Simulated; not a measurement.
**Gd8S7F8: frames of a relaxation, V_S, charge +0, atoms relaxed at the host's cell**

All numbers are calculated (PBE+U (Gd 6 eV), collinear spin, no spin-orbit coupling; PAW set soft_2, 420 eV, k-mesh 2×2×2), not measured.

Positions in Å and forces in eV/Å; free energies count from the last frame.

```
23
Lattice="-7.710 0.000 0.000 0.000 -7.710 0.000 3.855 3.855 6.932" Properties=species:S:1:pos:R:3:forces:R:3 pbc="T T T" step=1 dE=0.122eV
Gd   -1.927   -3.855    1.598    0.000    0.000    0.065
Gd   -1.927    0.000    1.598    0.000    0.000    0.156
Gd   -5.782   -3.855    1.598    0.000    0.000    0.156
Gd   -5.782    0.000    1.598    0.000    0.000    0.305
Gd    0.000   -1.927    5.334    0.227    0.227   -0.114
Gd    0.000    1.927    5.334    0.227   -0.227   -0.114
Gd   -3.855   -1.927    5.334   -0.227    0.227   -0.114
Gd   -3.855    1.927    5.334   -0.227   -0.227   -0.114
S    -1.927    0.000    4.468    0.000    0.000    0.031
S     1.927   -3.855    4.468    0.000    0.000    0.031
S     1.927    0.000    4.468    0.000    0.000    0.119
S    -3.855   -1.927    2.464    0.234   -0.234    0.215
S    -3.855   -5.782    2.464    0.234    0.234    0.215
S     0.000   -1.927    2.464   -0.234   -0.234    0.215
S     0.000   -5.782    2.464   -0.234    0.234    0.215
F     0.000   -3.855    0.000    0.004    0.000   -0.036
F     0.000    0.000    0.000    0.203    0.000   -0.279
F    -3.855   -3.855    0.000   -0.004    0.000   -0.036
F    -3.855    0.000    0.000   -0.203    0.000   -0.279
F    -1.927   -1.927    0.000    0.000    0.004   -0.036
F    -1.927   -5.782    0.000    0.000   -0.004   -0.036
F    -5.782   -1.927    0.000    0.000    0.203   -0.279
F    -5.782   -5.782    0.000    0.000   -0.203   -0.279
```

```
23
Lattice="-7.710 0.000 0.000 0.000 -7.710 0.000 3.855 3.855 6.932" Properties=species:S:1:pos:R:3:forces:R:3 pbc="T T T" step=3 dE=0.019eV
Gd   -1.927   -3.855    1.606    0.000    0.000   -0.211
Gd   -1.927    0.000    1.604    0.000    0.000    0.111
Gd   -5.782   -3.855    1.604    0.000    0.000    0.111
Gd   -5.782    0.000    1.636    0.000    0.000    0.042
Gd    0.028   -1.900    5.320    0.141    0.141   -0.051
Gd    0.028    1.900    5.320    0.141   -0.141   -0.051
Gd   -3.883   -1.900    5.320   -0.141    0.141   -0.051
Gd   -3.883    1.900    5.320   -0.141   -0.141   -0.051
S    -1.927    0.000    4.472    0.000    0.000   -0.027
S     1.927   -3.855    4.472    0.000    0.000   -0.027
S     1.927    0.000    4.478    0.000    0.000    0.014
S    -3.824   -1.959    2.493    0.009   -0.009   -0.010
S    -3.824   -5.751    2.493    0.009    0.009   -0.010
S    -0.031   -1.959    2.493   -0.009   -0.009   -0.010
S    -0.031   -5.751    2.493   -0.009    0.009   -0.010
F     0.002   -3.855    0.005   -0.020    0.000    0.081
F     0.037    0.000   -0.040    0.107    0.000   -0.023
F    -3.857   -3.855    0.005    0.020    0.000    0.081
F    -3.891    0.000   -0.040   -0.107    0.000   -0.023
F    -1.927   -1.925    0.005    0.000   -0.020    0.081
F    -1.927   -5.784    0.005    0.000    0.020    0.081
F    -5.782   -1.891   -0.040    0.000    0.107   -0.023
F    -5.782   -5.819   -0.040    0.000   -0.107   -0.023
```

```
23
Lattice="-7.710 0.000 0.000 0.000 -7.710 0.000 3.855 3.855 6.932" Properties=species:S:1:pos:R:3:forces:R:3 pbc="T T T" step=7 dE=0.000eV
Gd   -1.927   -3.855    1.579    0.000    0.000   -0.027
Gd   -1.927    0.000    1.629    0.000    0.000   -0.005
Gd   -5.782   -3.855    1.629    0.000    0.000   -0.005
Gd   -5.782    0.000    1.610    0.000    0.000    0.016
Gd    0.039   -1.889    5.315    0.010    0.010    0.006
Gd    0.039    1.889    5.315    0.010   -0.010    0.006
Gd   -3.894   -1.889    5.315   -0.010    0.010    0.006
Gd   -3.894    1.889    5.315   -0.010   -0.010    0.006
S    -1.927    0.000    4.480    0.000    0.000   -0.015
S     1.927   -3.855    4.480    0.000    0.000   -0.015
S     1.927    0.000    4.478    0.000    0.000   -0.009
S    -3.825   -1.958    2.492    0.000    0.000    0.004
S    -3.825   -5.752    2.492    0.000    0.000    0.004
S    -0.030   -1.958    2.492    0.000    0.000    0.004
S    -0.030   -5.752    2.492    0.000    0.000    0.004
F     0.000   -3.855    0.021    0.010    0.000    0.003
F     0.054    0.000   -0.052    0.000    0.000    0.001
F    -3.855   -3.855    0.021   -0.010    0.000    0.003
F    -3.909    0.000   -0.052    0.000    0.000    0.001
F    -1.927   -1.928    0.021    0.000    0.010    0.003
F    -1.927   -5.782    0.021    0.000   -0.010    0.003
F    -5.782   -1.873   -0.052    0.000    0.000    0.001
F    -5.782   -5.836   -0.052    0.000    0.000    0.001
```

Caveats: a carrier lies in a band of the host or at its edge, so the energy may hold band filling; bands were filled unevenly over the k points at some point of the run; open f or d shells may hold a state above the lowest.

Timing: 4 timed runs behind this (inputs of 6 to 24 atoms) took 7.2 to 62 s of wall time each, on 8 threads of Arm Neoverse V2. For example: PBE+U single point (24 atoms), 17 s; PBE+U cell relaxation (6 atoms), 23 s; PBE+U relaxation (23 atoms), 62 s. Launch command: `dft run input.yaml --threads 8 --pin off --max-ram 14336MiB --backend cpu --events-out ev --progress --plain --runs-dir out`. The times give a sense of scale, and aren't a controlled comparison. The machines were shared, so the times are rough. The program was a development build.
